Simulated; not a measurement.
Density of states of MnV (Pm-3m, a = 2.978 Å, b = 2.978 Å, c = 2.978 Å, α = 90.00°, β = 90.00°, γ = 90.00°), in states per eV and primitive cell, averaged over bins of 0.5 eV. Computed with DFT r2SCAN, scalar-relativistic, plane waves, PAW.

Plane waves to 500 eV, a k mesh through Γ of 14×14×14 on the computed 2-atom cell and Gaussian smearing (0.10 eV); collinear spin from starting moments 2.93 -2.16 μB.

The cell is relaxed at this level. The states (both spins) are summed by tetrahedra on a 21×21×21 mesh at the self-consistent density. Energies are bin centres; the table starts no lower than −8 eV and ends at 6 eV, or lower where the solved bands end.

It is a metal at this level.

```
E − E_F (eV) total V 3d down Mn 3d up Mn 3d down V 3d up Mn 4s up V 4s up V 4s down
       -7.80   0.05       0.00      0.00        0.00     0.00      0.00     0.00       0.03
       -7.30   0.11       0.00      0.00        0.00     0.00      0.02     0.02       0.04
       -6.80   0.16       0.00      0.00        0.00     0.00      0.03     0.03       0.05
       -6.30   0.22       0.00      0.00        0.00     0.00      0.04     0.04       0.06
       -5.80   0.28       0.01      0.01        0.00     0.00      0.06     0.05       0.07
       -5.30   0.36       0.02      0.01        0.01     0.01      0.07     0.06       0.09
       -4.80   0.52       0.05      0.05        0.02     0.02      0.10     0.07       0.10
       -4.30   1.20       0.19      0.33        0.06     0.10      0.19     0.08       0.10
       -3.80   2.03       0.28      1.01        0.12     0.20      0.08     0.09       0.09
       -3.30   2.86       0.53      1.46        0.25     0.23      0.05     0.10       0.10
       -2.80   3.23       0.61      1.91        0.28     0.22      0.03     0.00       0.06
       -2.30   3.79       0.81      2.29        0.27     0.21      0.06     0.03       0.03
       -1.80   2.97       1.03      1.15        0.42     0.14      0.05     0.07       0.02
       -1.30   2.56       1.08      0.27        0.75     0.12      0.04     0.07       0.04
       -0.80   2.58       1.20      0.10        0.68     0.14      0.03     0.05       0.05
       -0.30   0.92       0.38      0.10        0.14     0.10      0.02     0.02       0.01
        0.20   1.00       0.24      0.27        0.06     0.23      0.09     0.03       0.00
        0.70   0.97       0.04      0.19        0.10     0.44      0.05     0.04       0.00
        1.20   2.42       0.24      0.21        0.86     0.91      0.03     0.03       0.00
        1.70   3.77       0.79      0.20        1.47     1.13      0.03     0.01       0.01
        2.20   4.14       1.30      0.08        1.46     1.13      0.02     0.01       0.03
```

The columns after the total are the main Löwdin projections on the occupied valence shells of the potentials; 1 other is left out. The rest of the total lies in those, in shells that are empty in the free atom, which aren't projected, and between the atoms.

The state reached may not be the lowest one.

Only this magnetic start was tried.

Cost: 1 run of about 0.67 core-minutes, on Arm Neoverse V2 (shared hosts).